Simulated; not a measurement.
# PbS: equation of state with LDA

The system is PbS.

```
Pb S
1.0
     2.07995   -5.99130    0.00000
     2.07995    5.99130    0.00000
     0.00000    0.00000    4.27932
Pb S
2 2
Direct
  0.13056 0.86944 0.25000
  0.86944 0.13056 0.75000
  0.35480 0.64520 0.25000
  0.64520 0.35480 0.75000
```

Measurements of this composition are mostly on another form, of space group No. 225.

```yaml
Program: an electronic-structure code
Task: equation of state
Functional: LDA
Potentials_or_basis: all-electron LAPW, scalar-relativistic
Basis_error_allowed: 0.002 eV/atom
k_mesh: 7 × 7 × 6
Occupations: fermi-dirac, width 0.05 eV
Spin: no spin polarisation
```

```
Equilibrium volume                        : 25.01 Å³/atom (rough: see the caveat)
Bulk modulus at fixed shape and positions : 63 GPa (rough)
```

Energy against volume, from the lowest point:
| volume (Å³/atom) | energy (meV/atom) |
| --- | --- |
| 25.064 | 0.00 |
| 25.597 | 2.54 |
| 26.130 | 9.04 |
| 26.664 | 19.05 |
| 27.197 | 32.20 |
| 27.730 | 48.15 |
| 28.263 | 66.58 |

All runs of the series together: 3.3 min on 2 threads of Arm Neoverse V2, with other jobs on the host.

Caveat: the minimum lies near or beyond the end of the volumes run; the cell was scaled at fixed shape and fractional positions, which overstates the stiffness of a crystal with free parameters, most of all of layers and chains. Spin-orbit coupling is left out, which matters for the levels of Pb.
